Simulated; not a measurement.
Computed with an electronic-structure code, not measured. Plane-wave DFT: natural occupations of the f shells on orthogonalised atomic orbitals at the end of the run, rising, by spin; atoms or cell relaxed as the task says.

```
cell
1.0
     0.0000    0.0000   -6.7112
    -4.0654    7.0415    0.0000
     8.1308    0.0000    0.0000
Sc Eu P Zn
1 3 8 8
Direct
  0.0009 0.9991 0.9959
  0.9953 0.5018 0.0020
  0.0010 0.0014 0.4995
  0.0021 0.5037 0.5015
  0.2674 0.1716 0.3375
  0.2655 0.6717 0.3374
  0.2681 0.1660 0.8298
  0.2667 0.6660 0.8325
  0.7385 0.3357 0.1702
  0.7297 0.8315 0.1673
  0.7378 0.3313 0.6642
  0.7371 0.8319 0.6653
  0.6315 0.1649 0.3339
  0.6342 0.6689 0.3372
  0.6338 0.1622 0.8323
  0.6340 0.6701 0.8368
  0.3634 0.3315 0.1643
  0.3723 0.8361 0.1689
  0.3660 0.3282 0.6624
  0.3673 0.8342 0.6667
```

Starting moments (μB): Eu number 1 6, Eu number 2 6, Eu number 3 6; others 0.

cell charge: 0 e
spin: collinear
scf start: searched state
lower state search: off
functional: PBE
wave cutoff: 420 eV
k mesh: 4, 3, 3
k shift: 0, 0, 0 mesh steps
gaussian smearing: 0.05 eV
task: relax cell and atoms

Task: How are the f shells occupied at the end?

Result: 

| shell atom | shell element | shell spin | shell occupation 1 (e) | shell occupation 2 (e) | shell occupation 3 (e) | shell occupation 4 (e) | shell occupation 5 (e) | shell occupation 6 (e) | shell occupation 7 (e) |
| --- | --- | --- | --- | --- | --- | --- | --- | --- | --- |
| 2 | Eu | up | 0.95 | 0.95 | 0.96 | 0.98 | 0.98 | 0.99 | 0.99 |
| 2 | Eu | down | 0 | 0 | 0 | 0.01 | 0.01 | 0.01 | 0.01 |
| 3 | Eu | up | 0.95 | 0.95 | 0.96 | 0.98 | 0.98 | 0.99 | 0.99 |
| 3 | Eu | down | 0 | 0 | 0 | 0.01 | 0.01 | 0.01 | 0.01 |
| 4 | Eu | up | 0.95 | 0.95 | 0.96 | 0.98 | 0.98 | 0.99 | 0.99 |
| 4 | Eu | down | 0 | 0 | 0 | 0.01 | 0.01 | 0.01 | 0.01 |

Caveats: 4f shell without a U, which puts 4f levels too near the Fermi level; occupations loosely converged; open f or d shells may hold a state above the lowest.

The PBE cell relaxation behind this (20 atoms in its input) took 6.3 min on 8 threads of Arm Neoverse V1, with a peak memory of 3 GiB. The command was `dft run input.yaml --threads 8 --pin off --max-ram 14336MiB --backend cpu --events-out ev --progress --plain --runs-dir out`. The host was shared, and the program was a development build.
